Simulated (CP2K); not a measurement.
# PbF2 (Fluorocronite) (Fm-3m) in CP2K: reference runs, part 2 of 3

CP2K 2026.2. Earlier steps stand in the parts before.

## (3) Single point, PBE (atoms moved at random, drawn with an rms of 0.05 Å)

pbf2_scf.inp

```
&GLOBAL
  PROJECT pbf2_scf
  RUN_TYPE ENERGY_FORCE
  PRINT_LEVEL LOW
&END GLOBAL
&FORCE_EVAL
  METHOD QS
  STRESS_TENSOR ANALYTICAL
  &DFT
    BASIS_SET_FILE_NAME BASIS_MOLOPT_UZH
    POTENTIAL_FILE_NAME POTENTIAL_UZH
    &MGRID
      CUTOFF 750
      REL_CUTOFF 60
      NGRIDS 5
    &END MGRID
    &QS
      METHOD GPW
      EPS_DEFAULT 1.0E-10
    &END QS
    &KPOINTS
      SCHEME MONKHORST-PACK 8 8 8
      GAMMA_CENTERED T
      SYMMETRY T
      SYMMETRY_BACKEND SPGLIB
    &END KPOINTS
    &SCF
      SCF_GUESS ATOMIC
      EPS_SCF 1.0E-6
      MAX_SCF 100
      ADDED_MOS 12
      CHOLESKY OFF
      EPS_EIGVAL 1.0E-7
      &DIAGONALIZATION ON
        ALGORITHM STANDARD
      &END DIAGONALIZATION
      &MIXING ON
        METHOD BROYDEN_MIXING
        ALPHA 0.4
        BETA 1.5
        NBUFFER 8
      &END MIXING
      &SMEAR ON
        METHOD FERMI_DIRAC
        ELECTRONIC_TEMPERATURE [K] 580.226
      &END SMEAR
    &END SCF
    &XC
      &XC_FUNCTIONAL PBE
      &END XC_FUNCTIONAL
    &END XC
    &PRINT
      &KPOINTS ON
      &END KPOINTS
      &MULLIKEN ON
      &END MULLIKEN
      &MO ON
        ENERGIES T
        OCCUPATION_NUMBERS T
        &EACH
          QS_SCF 0
        &END EACH
        ADD_LAST NUMERIC
      &END MO
      &LOWDIN ON
      &END LOWDIN
      &HIRSHFELD ON
        SHAPE_FUNCTION DENSITY
      &END HIRSHFELD
    &END PRINT
  &END DFT
  &SUBSYS
    &CELL
      A 4.1912481663 0.0000000000 0.0000000000
      B 2.0956240831 3.6297273855 0.0000000000
      C 2.0956240831 1.2099091285 3.4221397976
      PERIODIC XYZ
    &END CELL
    &COORD
      SCALED
      Pb  -0.0176050000 -0.0002580000 0.0020670000
      F   0.7516350000 0.7437150000 0.7602180000
      F   0.2651850000 0.2496610000 0.2421990000
    &END COORD
    &KIND Pb
      BASIS_SET TZVP-MOLOPT-PBE-GTH-q4
      POTENTIAL GTH-PBE-q4
    &END KIND
    &KIND F
      BASIS_SET TZVP-MOLOPT-PBE-GTH-q7
      POTENTIAL GTH-PBE-q7
    &END KIND
    &PRINT
      &ATOMIC_COORDINATES ON
      &END ATOMIC_COORDINATES
      &CELL ON
      &END CELL
    &END PRINT
  &END SUBSYS
  &PRINT
    &FORCES ON
    &END FORCES
    &STRESS_TENSOR ON
    &END STRESS_TENSOR
  &END PRINT
&END FORCE_EVAL
```

Potentials or basis: POTENTIAL_UZH Pb GTH-PBE-q4, F GTH-PBE-q7; TZVP-MOLOPT-PBE-GTH basis.

Started as:

```
OMP_NUM_THREADS=1 cp2k.psmp -i pbf2_scf.inp -o pbf2_scf.out
```

pbf2_scf.out:

```text

 CP2K| version string:                                       CP2K version 2026.2
 CP2K| Input file name                                              pbf2_scf.inp

 GLOBAL| Force Environment number                                              1
 GLOBAL| Basis set file name                                    BASIS_MOLOPT_UZH
 GLOBAL| Potential file name                                       POTENTIAL_UZH
 GLOBAL| MM Potential file name                                     MM_POTENTIAL
 GLOBAL| Coordinate file name                                      __STD_INPUT__
 GLOBAL| Method name                                                        CP2K
 GLOBAL| Project name                                                   pbf2_scf
 GLOBAL| Run type                                                   ENERGY_FORCE
 GLOBAL| FFT library                                                       FFTW3
[... 8 lines left out ...]
 GLOBAL| CPU model name                                                  UNKNOWN

 CELL| Volume [angstrom^3]:                                            52.061315
 CELL| Vector a [angstrom]:       4.191     0.000     0.000   |a| =     4.191248
 CELL| Vector b [angstrom]:       2.096     3.630     0.000   |b| =     4.191248
 CELL| Vector c [angstrom]:       2.096     1.210     3.422   |c| =     4.191248
 CELL| Angle (b,c), alpha [degree]:                                    60.000000
 CELL| Angle (a,c), beta  [degree]:                                    60.000000
 CELL| Angle (a,b), gamma [degree]:                                    60.000000
 CELL| Numerically orthorhombic:                                              NO
 CELL| Periodicity                                                           XYZ

 CELL_REF| Volume [angstrom^3]:                                        52.061315
 CELL_REF| Vector a [angstrom     4.191     0.000     0.000   |a| =     4.191248
 CELL_REF| Vector b [angstrom     2.096     3.630     0.000   |b| =     4.191248
 CELL_REF| Vector c [angstrom     2.096     1.210     3.422   |c| =     4.191248
 CELL_REF| Angle (b,c), alpha [degree]:                                60.000000
 CELL_REF| Angle (a,c), beta  [degree]:                                60.000000
 CELL_REF| Angle (a,b), gamma [degree]:                                60.000000
 CELL_REF| Numerically orthorhombic:                                          NO
 CELL_REF| Periodicity                                                       XYZ
[... 9 lines left out ...]
 TOTAL NUMBERS AND MAXIMUM NUMBERS

  Total number of            - Atomic kinds:                                   2
                             - Atoms:                                          3
[... 153 lines left out ...]
 MO|      4              -0.071441              -1.943998               2.000000
 MO|      5              -0.063949              -1.740151               2.000000
 MO|      6              -0.057585              -1.566961               2.000000
[... 372 lines left out ...]
 MO|     20               1.037936              28.243689               0.000000
 MO|     21               1.073640              29.215239               0.000000
 MO| Sum:                                                              18.000000
 MO| E(Fermi):            0.099489 a.u.          2.707239 eV

 [... the levels of further k-points ...]

 !-----------------------------------------------------------------------------!
                     Mulliken Population Analysis

 #  Atom  Element  Kind  Atomic population                           Net charge
       1     Pb       1          2.538847                              1.461153
       2     F        2          7.730561                             -0.730561
       3     F        2          7.730592                             -0.730592
 # Total charge                             18.000000                  0.000000

 !-----------------------------------------------------------------------------!

 !-----------------------------------------------------------------------------!
                           Hirshfeld Charges

  #Atom  Element  Kind  Ref Charge     Population                    Net charge
      1       Pb     1       4.000          3.448                         0.552
      2       F      2       7.000          7.276                        -0.276
      3       F      2       7.000          7.276                        -0.276

  Total Charge                                                           -0.000
 !-----------------------------------------------------------------------------!

 LOWDIN POPULATION ANALYSIS

 #  Atom  Element  Kind  Atomic population                           Net charge
       1     Pb       1          3.140379                              0.859621
       2     F        2          7.430098                             -0.430098
       3     F        2          7.429523                             -0.429523
 # Total charge                             18.000000                  0.000000

 ENERGY| Total FORCE_EVAL ( QS ) energy [hartree]            -52.120000274979262

 FORCES| Atomic forces [hartree/bohr]
 FORCES|   Atom     x               y               z               |f|
 FORCES|      1  5.06450919E-03 -8.49075506E-04 -3.05209114E-04   5.14425263E-03
 FORCES|      2 -1.23054618E-03  1.26131320E-04 -2.51934208E-03   2.80664168E-03
 FORCES|      3 -4.29634753E-03  9.83681631E-04  3.04306150E-03   5.35597376E-03
 FORCES| Sum    -4.62384523E-04  2.60737445E-04  2.18510311E-04
 FORCES| Total atomic force                                       5.74047226E-04

 STRESS| Analytical stress tensor [bar]
 STRESS|                        x                   y                   z
 STRESS|      x        4.38559246216E+04  -3.21203647242E+03  -2.40006143030E+03
 STRESS|      y       -3.21203647242E+03   4.14100191465E+04   7.62428846924E+02
 STRESS|      z       -2.40006143030E+03   7.62428846924E+02   3.01442066832E+04
 STRESS| 1/3 Trace                                             3.84700501505E+04
 STRESS| Determinant                                           5.41808552853E+13

 STRESS| Eigenvectors and eigenvalues of the analytical stress tensor [bar]
 STRESS|                        1                   2                   3
 STRESS| Eigenvalues   2.97320790161E+04   3.92501596071E+04   4.64279118282E+04
 STRESS|      x           0.163180654177      0.544416841427      0.822789387919
 STRESS|      y          -0.019517140314      0.835585822979     -0.549013127048
 STRESS|      z           0.986403140372     -0.073529825291     -0.146976901099
```

What came out:

```
Free energy            : -1418.2573 eV
Pressure               : 3.8 GPa
Largest force          : 0.275 eV/Å
Band gap on the k mesh : 4.31 eV, indirect (least direct gap 4.49 eV)
Mulliken charges       : Pb +1.46; F -0.73 e
Hirshfeld charges      : Pb +0.55; F -0.28 e
```

Forces in eV/Å, atoms in the order of the input:
```
Pb   0.260 -0.044 -0.016
F   -0.063  0.006 -0.130
F   -0.221  0.051  0.156
```

Levels at points of the mesh, in eV from the valence-band top:
| k point | band 6 | band 7 | band 8 | band 9 | band 10 | band 11 | band 12 | band 13 |
| --- | --- | --- | --- | --- | --- | --- | --- | --- |
| (0.00, 0.00, 0.00) | -2.72 | -2.16 | -2.12 | -2.06 | 6.74 | 6.89 | 7.00 | 11.04 |
| (0.00, 0.00, 0.50) | -2.81 | -2.41 | -2.38 | -0.16 | 4.87 | 7.71 | 7.87 | 14.53 |
| (0.00, 0.50, 0.00) | -2.79 | -2.38 | -2.30 | -0.04 | 4.97 | 7.59 | 7.93 | 14.36 |
| (0.00, 0.50, 0.50) | -1.79 | -1.74 | -1.64 | -0.16 | 4.33 | 7.89 | 7.96 | 9.12 |
| (0.50, 0.00, 0.00) | -2.80 | -2.36 | -2.30 | -0.01 | 5.03 | 7.61 | 7.87 | 14.37 |
| (0.50, 0.00, 0.50) | -1.77 | -1.74 | -1.66 | -0.17 | 4.31 | 7.92 | 7.97 | 9.10 |
| (0.50, 0.50, 0.00) | -1.77 | -1.74 | -1.65 | -0.18 | 4.32 | 7.86 | 8.03 | 9.10 |
| (0.50, 0.50, 0.50) | -2.75 | -2.41 | -2.32 | -0.08 | 4.95 | 7.58 | 7.95 | 14.38 |

Caveat: Mulliken charges move with the basis; spin-orbit coupling is left out, which as a rule narrows the gap of such compounds by several tenths of an eV; the basis of atomic orbitals isn't converged, which shifts pressures, moduli and gaps.

## (4) Single point, PBE, 17.35 Å³/atom

pbf2_eos.inp

```
&GLOBAL
  PROJECT pbf2_eos
  RUN_TYPE ENERGY_FORCE
  PRINT_LEVEL LOW
&END GLOBAL
&FORCE_EVAL
  METHOD QS
  STRESS_TENSOR ANALYTICAL
  &DFT
    BASIS_SET_FILE_NAME BASIS_MOLOPT_UZH
    POTENTIAL_FILE_NAME POTENTIAL_UZH
    &MGRID
      CUTOFF 750
      REL_CUTOFF 60
      NGRIDS 5
    &END MGRID
    &QS
      METHOD GPW
      EPS_DEFAULT 1.0E-10
    &END QS
    &KPOINTS
      SCHEME MONKHORST-PACK 8 8 8
      GAMMA_CENTERED T
      SYMMETRY T
      SYMMETRY_BACKEND SPGLIB
    &END KPOINTS
    &SCF
      SCF_GUESS ATOMIC
      EPS_SCF 1.0E-6
      MAX_SCF 100
      ADDED_MOS 12
      CHOLESKY OFF
      EPS_EIGVAL 1.0E-7
      &DIAGONALIZATION ON
        ALGORITHM STANDARD
      &END DIAGONALIZATION
      &MIXING ON
        METHOD BROYDEN_MIXING
        ALPHA 0.4
        BETA 1.5
        NBUFFER 8
      &END MIXING
      &SMEAR ON
        METHOD FERMI_DIRAC
        ELECTRONIC_TEMPERATURE [K] 580.226
      &END SMEAR
    &END SCF
    &XC
      &XC_FUNCTIONAL
        &GGA_X_PBE
        &END GGA_X_PBE
        &GGA_C_PBE
        &END GGA_C_PBE
      &END XC_FUNCTIONAL
    &END XC
    &PRINT
      &KPOINTS ON
      &END KPOINTS
      &MULLIKEN ON
      &END MULLIKEN
      &MO ON
        ENERGIES T
        OCCUPATION_NUMBERS T
        &EACH
          QS_SCF 0
        &END EACH
        ADD_LAST NUMERIC
      &END MO
    &END PRINT
  &END DFT
  &SUBSYS
    &CELL
      A 4.1912481663 0.0000000000 0.0000000000
      B 2.0956240831 3.6297273855 0.0000000000
      C 2.0956240831 1.2099091285 3.4221397976
      PERIODIC XYZ
    &END CELL
    &COORD
      SCALED
      Pb  0.0000000000 0.0000000000 0.0000000000
      F   0.7500000000 0.7500000000 0.7500000000
      F   0.2500000000 0.2500000000 0.2500000000
    &END COORD
    &KIND Pb
      BASIS_SET TZVP-MOLOPT-PBE-GTH-q4
      POTENTIAL GTH-PBE-q4
    &END KIND
    &KIND F
      BASIS_SET TZVP-MOLOPT-PBE-GTH-q7
      POTENTIAL GTH-PBE-q7
    &END KIND
    &PRINT
      &ATOMIC_COORDINATES ON
      &END ATOMIC_COORDINATES
      &CELL ON
      &END CELL
    &END PRINT
  &END SUBSYS
  &PRINT
    &FORCES ON
    &END FORCES
    &STRESS_TENSOR ON
    &END STRESS_TENSOR
  &END PRINT
&END FORCE_EVAL
```

Started as:

```
OMP_NUM_THREADS=1 cp2k.psmp -i pbf2_eos.inp -o pbf2_eos.out
```

It converged, with:

```yaml
Free_energy: -1418.2774 eV
Pressure: 3.5 GPa
Band_gap_on_the_k_mesh: 4.33 eV, indirect (least direct gap 4.49 eV)
Mulliken_charges: Pb +1.46; F -0.73 e
```

Caveat: Mulliken charges move with the basis; spin-orbit coupling is left out, which as a rule narrows the gap of such compounds by several tenths of an eV; the basis of atomic orbitals isn't converged, which shifts pressures, moduli and gaps.

## (5) Single point, PBE, 17.01 Å³/atom (volume scaled by 0.98)

pbf2_eos.inp: that of step 4 with these lines changed.

```diff
@@ -11,2 +11,3 @@
     POTENTIAL_FILE_NAME POTENTIAL_UZH
+    WFN_RESTART_FILE_NAME previous-RESTART.kp
     &MGRID
@@ -27,3 +28,3 @@
     &SCF
-      SCF_GUESS ATOMIC
+      SCF_GUESS RESTART
       EPS_SCF 1.0E-6
@@ -72,5 +73,5 @@
     &CELL
-      A 4.1912481663 0.0000000000 0.0000000000
-      B 2.0956240831 3.6297273855 0.0000000000
-      C 2.0956240831 1.2099091285 3.4221397976
+      A 4.1631181364 0.0000000000 0.0000000000
+      B 2.0815590682 3.6053660650 0.0000000000
+      C 2.0815590682 1.2017886883 3.3991717244
       PERIODIC XYZ
```

Started as:

```
OMP_NUM_THREADS=1 cp2k.psmp -i pbf2_eos.inp -o pbf2_eos.out
```

It converged, with:

| Quantity | Value |
| --- | --- |
| Free energy | -1418.2488 eV |
| Pressure | 5.3 GPa |
| Band gap on the k mesh | 4.32 eV, indirect (least direct gap 4.49 eV) |
| Mulliken charges | Pb +1.47; F -0.73 e |

Caveat: Mulliken charges move with the basis; spin-orbit coupling is left out, which as a rule narrows the gap of such compounds by several tenths of an eV; the basis of atomic orbitals isn't converged, which shifts pressures, moduli and gaps.

## (6) Single point, PBE, 17.70 Å³/atom (volume scaled by 1.02)

pbf2_eos.inp: that of step 5 with these lines changed.

```diff
@@ -73,5 +73,5 @@
     &CELL
-      A 4.1631181364 0.0000000000 0.0000000000
-      B 2.0815590682 3.6053660650 0.0000000000
-      C 2.0815590682 1.2017886883 3.3991717244
+      A 4.2190055856 0.0000000000 0.0000000000
+      B 2.1095027927 3.6537660158 0.0000000000
+      C 2.1095027927 1.2179220053 3.4448036356
       PERIODIC XYZ
```

Potentials or basis: POTENTIAL_UZH Pb GTH-PBE-q4, F GTH-PBE-q7; TZVP-MOLOPT-PBE-GTH basis.

Started as:

```
OMP_NUM_THREADS=1 cp2k.psmp -i pbf2_eos.inp -o pbf2_eos.out
```

It converged, with:

```yaml
Free_energy: -1418.2953 eV
Pressure: 2.0 GPa
Band_gap_on_the_k_mesh: 4.33 eV, indirect (least direct gap 4.50 eV)
Mulliken_charges: Pb +1.46; F -0.73 e
```

Caveat: Mulliken charges move with the basis; spin-orbit coupling is left out, which as a rule narrows the gap of such compounds by several tenths of an eV; the basis of atomic orbitals isn't converged, which shifts pressures, moduli and gaps.

## (7) Single point, PBE, 16.66 Å³/atom (volume scaled by 0.96)

pbf2_eos.inp: that of step 6 with these lines changed.

```diff
@@ -73,5 +73,5 @@
     &CELL
-      A 4.2190055856 0.0000000000 0.0000000000
-      B 2.1095027927 3.6537660158 0.0000000000
-      C 2.1095027927 1.2179220053 3.4448036356
+      A 4.1346027337 0.0000000000 0.0000000000
+      B 2.0673013668 3.5806710019 0.0000000000
+      C 2.0673013668 1.1935570006 3.3758889956
       PERIODIC XYZ
```

Started as:

```
OMP_NUM_THREADS=1 cp2k.psmp -i pbf2_eos.inp -o pbf2_eos.out
```

The run converged. Its results:

```
Free energy            : -1418.2083 eV
Pressure               : 7.2 GPa
Band gap on the k mesh : 4.31 eV, indirect (least direct gap 4.48 eV)
Mulliken charges       : Pb +1.47; F -0.73 e
```

Caveat: Mulliken charges move with the basis; spin-orbit coupling is left out, which as a rule narrows the gap of such compounds by several tenths of an eV; the basis of atomic orbitals isn't converged, which shifts pressures, moduli and gaps.

(Part 2 of 3 ends here.)
